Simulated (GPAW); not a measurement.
# YNi2P2 (I4/mmm) in GPAW: single point with PBEsol+U

Aim: the single point of YNi2P2 with PBEsol+U.

All numbers are computed with GPAW 26.7.0; they aren't measurements. Logs are shortened: lines on timing, memory, paths and dates and some standing lists are left out, and cuts for length are marked. The log counts tension as positive stress, the text compression.

### Step 1. Starting point

Symmetry: I4/mmm, No. 139, tetragonal system. Conventional cell: a = 3.859 Å, b = 3.859 Å, c = 9.332 Å, α = 90.00°, β = 90.00°, γ = 90.00°. Y (site symmetry 4/mmm) has 8 P at 2.97 Å and 8 Ni at 3.03 Å as nearest neighbours. Ni (site symmetry -4m2) is surrounded by 4 P at 2.25 Å. Around P (site symmetry 4mm) lie 4 Ni at 2.25 Å and 1 P at 2.33 Å.

### Step 2. Single point, PBEsol+U

Input file run.py:

```python
from ase.dft.bandgap import bandgap
from ase.io import read, write
from ase.units import GPa
from gpaw import GPAW, PW, setup_paths

setup_paths.insert(0, '.')

atoms = read('YNi2P2.xyz')

calc = GPAW(mode=PW(600),
            xc='PBEsol',
            kpts={'size': (7, 7, 7), 'gamma': True},
            occupations={'name': 'fermi-dirac', 'width': 0.05},
            setups={'Ni': ':d,6.0', 'Y': ':d,6.0'},
            nbands=47,
            convergence={'density': 1e-05, 'energy': 1e-05},
            maxiter=150,
            txt='gpaw.txt')
atoms.calc = calc
energy = atoms.get_potential_energy()
forces = atoms.get_forces()
stress = atoms.get_stress()
calc.write('gs.gpw')
write('result.traj', atoms)
print(f'Energy: {energy:.6f} eV')
print('Forces (eV/A):')
print(forces.round(4))
print('Stress (GPa):', (stress / GPa).round(3))
print('Fermi level:', round(calc.get_fermi_level(), 4), 'eV')
print(f'Gap: {bandgap(calc)[0]:.4f} eV, direct: {bandgap(calc, direct=True)[0]:.4f} eV')
```

Input file YNi2P2.xyz:

```xyz
5
Lattice="-1.9295000000 1.9295000000 4.6660000000 1.9295000000 -1.9295000000 4.6660000000 1.9295000000 1.9295000000 -4.6660000000" Properties=species:S:1:pos:R:3 pbc="T T T"
Y      0.0000000000      0.0000000000      0.0000000000
Ni     1.9295000000      0.0000000000      2.3330000000
Ni     0.0000000000      1.9295000000      2.3330000000
P      0.0000000000      0.0000000000      5.8325000000
P      0.0000000000      0.0000000000      3.4995000000
```

Potentials or basis: PAW data sets generated in the run's folder for this functional, pw.

Command:

```console
$ gpaw-setup -f PBEsol Ni P Y
$ OMP_NUM_THREADS=1 python run.py
```

gpaw.txt:

```text
__  _  _
 | _ |_)|_||  |
 |__||  | ||/\| - 26.7.0

Input parameters:
  mode=PW(ecut=600.0),
  convergence={'density': 1e-05, 'energy': 1e-05},
  kpts=MonkhorstPack(size=(7, 7, 7), gamma=True),
  maxiter=150,
  nbands=47,
  occupations=Occupations(name='fermi-dirac', width=0.05),
  setups={'Ni': ':d,6.0', 'Y': ':d,6.0'},
  xc=XC(name='PBEsol')

Diagonalizing LCAO Hamiltonian
Converting LCAO to pw mode

       P

       P Ni
            Ni

       Y

Atoms  # Å, Bohr magnetons
|   | symbol |        x |        y |        z |    initial magnetic moments |
|---|--------|----------|----------|----------|-----------------------------|
| 0 |      Y | 0.000000 | 0.000000 | 0.000000 | ( 0.0000,  0.0000,  0.0000) |
| 1 |     Ni | 1.929500 | 0.000000 | 2.333000 | ( 0.0000,  0.0000,  0.0000) |
| 2 |     Ni | 0.000000 | 1.929500 | 2.333000 | ( 0.0000,  0.0000,  0.0000) |
| 3 |      P | 0.000000 | 0.000000 | 5.832500 | ( 0.0000,  0.0000,  0.0000) |
| 4 |      P | 0.000000 | 0.000000 | 3.499500 | ( 0.0000,  0.0000,  0.0000) |

Unit cell  # Å
| periodic |         x |         y |         z |  lengths |     angles |
|----------|-----------|-----------|-----------|----------|------------|
|      yes | -1.929500 |  1.929500 |  4.666000 | 5.405321 | 138.172392 |
|      yes |  1.929500 | -1.929500 |  4.666000 | 5.405321 | 138.172392 |
|      yes |  1.929500 |  1.929500 | -4.666000 | 5.405321 |  60.639075 |

Number of symmetries: 16
Symmetry operations  # r_c * U_cc + t_c -> r_c
|    | kind |            matrix            |
|----|------|------------------------------|
|  0 |  σ   |  1, 1, 1,  0, 0,-1,  0,-1, 0 |
|  1 |  C4  |  1, 1, 1,  0, 0,-1, -1, 0, 0 |
|  2 |  E   |  1, 0, 0,  0, 1, 0,  0, 0, 1 |
|  3 |  σ   |  1, 0, 0,  0, 1, 0, -1,-1,-1 |
|  4 |  σ   |  0, 1, 0,  1, 0, 0,  0, 0, 1 |
|  5 |  C2  |  0, 1, 0,  1, 0, 0, -1,-1,-1 |
|  6 |  C2  |  0, 0, 1, -1,-1,-1,  1, 0, 0 |
|  7 |  S4  |  0, 0, 1, -1,-1,-1,  0, 1, 0 |
|  8 |  C4  |  0, 0,-1,  1, 1, 1,  0,-1, 0 |
|  9 |  σ   |  0, 0,-1,  1, 1, 1, -1, 0, 0 |
| 10 |  σ   |  0,-1, 0, -1, 0, 0,  1, 1, 1 |
| 11 |  C2  |  0,-1, 0, -1, 0, 0,  0, 0,-1 |
| 12 |  C2  | -1, 0, 0,  0,-1, 0,  1, 1, 1 |
| 13 |  i   | -1, 0, 0,  0,-1, 0,  0, 0,-1 |
| 14 |  S4  | -1,-1,-1,  0, 0, 1,  1, 0, 0 |
| 15 |  C2  | -1,-1,-1,  0, 0, 1,  0, 1, 0 |

BZ-sampling:
  Number of BZ points: 343
  Number of IBZ points: 40

  Monkhorst-Pack size: [7, 7, 7]
  Monkhorst-Pack shift: [0, 0, 0]

K-points  # in reciprocal-cell coordinates
|     |                                coordinates |     weight |
|-----|--------------------------------------------|------------|
|   0 | (  0.00000000,   0.00000000,   0.00000000) | 0.00291545 |
|   1 | (  0.14285714,  -0.14285714,   0.00000000) | 0.01166181 |
|   2 | (  0.14285714,  -0.14285714,   0.14285714) | 0.01166181 |
|   3 | (  0.14285714,   0.00000000,   0.00000000) | 0.02332362 |
|   4 | (  0.14285714,   0.14285714,  -0.14285714) | 0.00583090 |
|   5 | (  0.28571429,  -0.28571429,   0.00000000) | 0.01166181 |
|   6 | (  0.28571429,  -0.28571429,   0.14285714) | 0.02332362 |
|   7 | (  0.28571429,  -0.28571429,   0.28571429) | 0.01166181 |
|   8 | (  0.28571429,  -0.14285714,   0.00000000) | 0.04664723 |
|   9 | (  0.28571429,  -0.14285714,   0.14285714) | 0.02332362 |
| ... |                                            |            |
|  39 | (  0.42857143,   0.42857143,   0.42857143) | 0.02332362 |

Plane wave coefficients: 2330
Cutoff: 600.0 eV

Spin-components: 1 (collinear spins)
Bands:           47
Projectors:      28
Spin-degeneracy: 2
Datatype:        complex128

Parallelization:
  kpt:    1
  domain: 1
  band:   1

Density:
  Valence electrons: 53.0
  Components: 1
  Grid points: [32 32 32]
  Charge: 0.0  # |e|

Potential:
  Grid points: [32 32 32]

species:
  Y:
    name:    Yttrium
    Z:       39.0
    valence: 11
    core:    28
    charge:  0.0  # [|e|]
    Hubbard: {U: 6.0,  # eV
              l: 2,
              scale: True}
    compensation charges:
      type: gauss
      rc: 0.40  # [Å]
      lmax: 2
    cutoffs:
      filter: 2.39  # [Å]
      core: 1.70  # [Å]
    projectors
    | kind |    occ | energy [eV] | rcut [Å] |
    |------|--------|-------------|----------|
    |   4s |  2.000 |     -47.929 |    1.328 |
    |   5s |  2.000 |      -4.119 |    1.328 |
    |   4p |  6.000 |     -27.892 |    1.318 |
    |   5p |  0.000 |      -1.425 |    1.318 |
    |   4d |  1.000 |      -2.527 |    1.286 |
    |    d |        |      24.684 |    1.286 |

    Using partial waves for Y as LCAO basis

  Ni:
    name:    Nickel
    Z:       28.0
    valence: 16
    core:    12
    charge:  0.0  # [|e|]
    Hubbard: {U: 6.0,  # eV
              l: 2,
              scale: True}
    compensation charges:
      type: gauss
      rc: 0.36  # [Å]
      lmax: 2
    cutoffs:
      filter: 2.14  # [Å]
      core: 1.98  # [Å]
    projectors
    | kind |    occ | energy [eV] | rcut [Å] |
    |------|--------|-------------|----------|
    |   4s |  2.000 |      -5.661 |    1.164 |
    |   3p |  6.000 |     -71.261 |    1.207 |
    |   4p |  0.000 |      -1.193 |    1.207 |
    |   3d |  8.000 |      -8.901 |    1.138 |
    |    s |        |      21.550 |    1.164 |
    |    d |        |      18.310 |    1.138 |

    Using partial waves for Ni as LCAO basis

  P:
    name:    Phosphorus
    Z:       15.0
    valence: 5
    core:    10
    charge:  0.0  # [|e|]
    compensation charges:
      type: gauss
      rc: 0.30  # [Å]
      lmax: 2
    cutoffs:
      filter: 1.69  # [Å]
      core: 1.81  # [Å]
    projectors
    | kind |    occ | energy [eV] | rcut [Å] |
    |------|--------|-------------|----------|
    |   3s |  2.000 |     -13.916 |    0.953 |
    |   3p |  3.000 |      -5.479 |    0.953 |
    |    s |        |      13.296 |    0.953 |
    |    p |        |      21.732 |    0.953 |
    |    d |        |       0.000 |    0.953 |

    Using partial waves for P as LCAO basis

Reference energy: -193276.399868  # eV

eigensolver:
  PPCG
  Converge bands: occupied
  niter=2

density mixing:
  MSR1-Mixer
  Pratt-step length: 0.05
  Maximum mixing coefficient: 0.75
  Old densities: 10
  SVD Regularization: 0.005
  Good broyden scale: 1.0
  Trust region scale: 1.0
  Backstep threshold: 4.0
  History deletion threshold: 6.0
  Fourier metric: weight=20.0, sigma=0.015

occupation numbers:
  Fermi-Dirac:
    width: 0.0500  # eV

poisson solver:
  ecut: 4800.0  # eV

xc functional:
  name: PBEsol with 2 nearest neighbor stencil

convergence criteria:
- Maximum integral of absolute [dens]ity change: 1e-05 electrons / valence electron
- Maximum [total energy] change in last 3 cyles: 1e-05 eV / valence electron
- Maximum integral of absolute [eigenst]ate change: 4e-08 eV^2 / valence electron
maximum number of iterations: 150

SCF iterations
|iter     | |      energy | eigst |  dens |
|---------|-|-------------|-------|-------|
|iter:   1| |  -32.636706 | +0.50 |       |
|iter:   2| |  -30.571101 | -1.29 | -1.07 |
|iter:   3| |  -28.429801 | -1.51 | -1.18 |
|iter:   4| |  -28.432125 | -2.56 | -1.65 |
|iter:   5| |  -28.492622 | -2.18 | -1.74 |
|iter:   6| |  -28.523944 | -3.15 | -2.15 |
|iter:   7| |  -28.525429 | -3.79 | -2.37 |
|iter:   8| |  -28.525576 | -5.10 | -3.08 |
|iter:   9| |  -28.525573c| -5.83 | -3.45 |
|iter:  10| |  -28.525575c| -7.14 | -4.29 |
|iter:  11| |  -28.525574c| -8.15c| -4.83 |
|iter:  12| |  -28.525573c| -8.28c| -5.27c|

Converged in 12 steps
Energy contributions relative to reference atoms: (reference = -193276.399868)

Energy contributions:
  Kinetic:          57.334520
  Coulomb:         -43.068785
  Zero:             -0.261051
  External:          0.000000
  Xc:              -42.525461
  Entropy:          -0.009592
  Spinorbit:         0.000000
  ----------------------------
  Free energy:     -28.530369
  Extrapolated:    -28.525573

dipole moment: (-17.626869, -17.626869, 7.687797)  # |e|*Ang

Fermi level: 10.576
Eigenvalues  # (at kpt = [0.000, 0.000, 0.000])
| band index |      eig [eV] | occ [0-2] |
|------------|---------------|-----------|
|          0 |       -51.249 |     2.000 |
|        ... |               |           |
|         18 |         6.765 |     2.000 |
|         19 |         7.823 |     2.000 |
|         20 |         7.839 |     2.000 |
|         21 |         8.509 |     2.000 |
|         22 |         8.615 |     2.000 |
|         23 |         8.615 |     2.000 |
[... 8 lines left out ...]
|         32 |        15.811 |     0.000 |
|         33 |        17.632 |     0.000 |
|        ... |               |           |
|         46 |        24.636 |     0.000 |

No gap
No difference between direct/indirect transitions

Forces  # eV/Ang
|       x |        y |        z |
|---------|----------|----------|
| 0.00000 |  0.00000 |  0.00000 |  # Y    0
| 0.00000 |  0.00000 |  0.00000 |  # Ni   1
| 0.00000 |  0.00000 |  0.00000 |  # Ni   2
| 0.00000 | -0.00000 |  0.21616 |  # P    3
| 0.00000 |  0.00000 | -0.21616 |  # P    4

Stress tensor  # eV/Ang^3
|         x |         y |         z |
|-----------|-----------|-----------|
| -0.024618 | -0.000000 | -0.000000 |
| -0.000000 | -0.024618 | -0.000000 |
| -0.000000 | -0.000000 | -0.003927 |

# Writing to gs.gpw (mode='')
```

Wall time 2.3 min (1 thread of Arm Neoverse V1, shared host); peak memory 0.3 GiB.

Results:

```yaml
Free_energy: -28.5304 eV
Pressure: 2.8 GPa
Largest_force: 0.216 eV/Å
Band_gap_on_the_k_mesh: none (metal or under the smearing width)
```

Forces on the atoms (eV/Å):
```
Y    0.000  0.000  0.000
Ni   0.000  0.000  0.000
Ni   0.000  0.000  0.000
P    0.000  0.000  0.216
P    0.000  0.000 -0.216
```

Levels at points of the mesh, in eV from the Fermi level:
```
           k point  band 23  band 24  band 25  band 26  band 27  band 28  band 29  band 30  band 31  band 32
(0.00, 0.00, 0.00)    -1.96    -1.96    -1.69    -0.69     0.01     0.01     2.76     3.51     3.63     3.92
```

Caveat: the stock nickel data set gives pressures a few GPa off other programs; the cell's inner coordinates are idealised or old, which leaves forces on the atoms; U without spin polarisation on a metal has little footing; the U is typed as a test and isn't derived for this compound.
